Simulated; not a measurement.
SrMg: what symmetry allows forces and stress to be

```xyz
4
Lattice="4.1377 0.0000 0.0000 0.0000 6.5323 0.2541 0.0000 0.2530 5.8671" Properties=species:S:1:pos:R:3 pbc="T T T"
Sr    0.0000    0.2679    5.3128
Sr    2.0689    3.2512    0.6814
Mg    2.0689    0.0889    2.4441
Mg    0.0000    3.4302    3.5501
```

The calculation used DFT PBEsol, scalar-relativistic, plane waves, PAW.

Settings: cutoff 420 eV, Γ-centred mesh 10×8×8 on the computed 4-atom cell, Gaussian smearing of 0.10 eV; no spin polarisation.

This distorted cell has space group P2_1/m, with 4 operations.

Problem. Without a calculation: in which directions can each atom feel a force?

Solution. A force must be left unchanged by every operation that keeps its atom in place, so it lies in the space that those operations leave fixed. Atoms that the group maps onto each other feel forces of one size.
```json
{"atom": "Sr1", "site symmetry": "m", "operations at the site": "2", "equivalent to atom": "1", "allowed force (Cartesian)": "in the plane normal to (1.00, 0.00, 0.00)"}
{"atom": "Sr2", "site symmetry": "m", "operations at the site": "2", "equivalent to atom": "1", "allowed force (Cartesian)": "in the plane normal to (1.00, 0.00, 0.00)"}
{"atom": "Mg3", "site symmetry": "m", "operations at the site": "2", "equivalent to atom": "3", "allowed force (Cartesian)": "in the plane normal to (1.00, 0.00, 0.00)"}
{"atom": "Mg4", "site symmetry": "m", "operations at the site": "2", "equivalent to atom": "3", "allowed force (Cartesian)": "in the plane normal to (1.00, 0.00, 0.00)"}
```

That leaves 4 independent force components of 12. A relaxation in this cell that keeps the symmetry moves the atoms in these directions alone.

Problem. And the stress tensor?

Solution. It must be invariant under the point group, which leaves 4 independent components: xz, xy vanish.

Problem. Do the computed values obey this?

Solution. Yes. Forces (eV/Å):
```
Sr1  0.000 -0.043  0.026
Sr2  0.000  0.043 -0.026
Mg3  0.000 -0.154 -0.074
Mg4  0.000  0.154  0.074
```

Stress (GPa, compression positive, xx yy zz yz xz xy): -0.26 -2.25 -0.28 -0.26 0.00 0.00. The program imposes the same operations on density, forces and stress, so this confirms the analysis and is no independent test of the calculation.

Run time: the PBEsol single point behind this (4 atoms in its input) took 38 s (wall time) on one thread (processor not recorded). The command was `dft run input.yaml --threads 1 --pin off --max-ram 1331MiB --backend cpu --events-out ev --progress --plain --runs-dir out`. The program was a development build.
